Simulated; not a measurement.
Epitaxial strain in YAu: moduli and critical thickness

All numbers below come from DFT PBEsol, scalar-relativistic, plane waves, PAW. (420 eV cutoff, 12×12×12 k-mesh, Gaussian smearing of 0.10 eV, no spin polarisation)

Reference structure (relaxed):

```
Y Au
1.0
     3.54970    0.00000    0.00000
     0.00000    3.54970    0.00000
     0.00000    0.00000    3.54970
Y Au
1 1
Direct
  0.50000 0.50000 0.50000
  0.00000 0.00000 0.00000
```

The a-b plane is strained alike in both directions, as on a substrate, while c and the atoms relax within the symmetry that the strain leaves. Stress is positive in compression; energies are free energies at the smearing used, per atom. In a metal the modulus and the response of c depend on the k mesh and the smearing, and in simple metals such as Al they can be off by tens of per cent.

Spin–orbit coupling is left out, which can shift energies with elements as heavy as these.

| strain (%) | c (Å) | σ in plane (GPa) | ΔE (meV/atom) |
| --- | --- | --- | --- |
| -3.0 | 3.6814 | 3.73 | 18.64 |
| -2.0 | 3.6233 | 3.03 | 8.99 |
| -1.0 | 3.5815 | 1.65 | 2.31 |
| +0.0 | 3.5497 | -0.01 | 0.00 |
| +1.0 | 3.5186 | -1.60 | 2.28 |
| +2.0 | 3.4856 | -2.98 | 8.72 |
| +3.0 | 3.4512 | -4.19 | 18.77 |

Question: Get the biaxial modulus twice, from the stresses and from the energies of the innermost pair.

Answer: From stress: M = −Δσ/Δε = (1.65 − (-1.60)) / 0.020 = 162 GPa. Two in-plane directions each store σε/2, so the energy density is Mε²: M = (mean ΔE)/(V ε²) = 2.29 meV / (22.364 Å³ × 0.010²) × 0.16022 GPa Å³/meV = 164 GPa. The two agree.

Question: How well does Mε², with M from the stresses, predict the outermost points?

Answer: 20.4 meV predicted against 18.6 computed at -3.0 %; 20.4 meV predicted against 18.8 computed at +3.0 %. The departures hold terms beyond second order and the noise of the energies.

Question: How does c respond, and up to what thickness can a film with 1 % or 2 % misfit stay coherent on a thick substrate?

Answer: c answers with ε_c = −0.89 ε. In an isotropic solid that ratio is 2ν/(1 − ν), so ν = r/(2 + r) = 0.31. A film of thickness h stores Mε²h per area, 16.2 mJ/m² per nm at 1 %. The Matthews–Blakeslee balance for pure edge misfit dislocations, h = b/(8πf(1 + ν)) × (ln(h/b) + 1), with b taken as the in-plane vector a = 3.55 Å, solved by iteration, gives 3.6 nm at f = 1 % and 1.2 nm at 2 %. This is an isotropic estimate in which the moduli cancel; the real Burgers vector, glide system, anisotropy and slow kinetics can shift it by a factor of a few, mostly upward.

Wall times with 2 atoms in the input, where recorded: PBEsol single point, 3.2 s; PBEsol cell relaxation (6 runs), 30 to 38 s each. They ran on one thread (processor not recorded). Each time covers all that its run computed. The program was a development build.
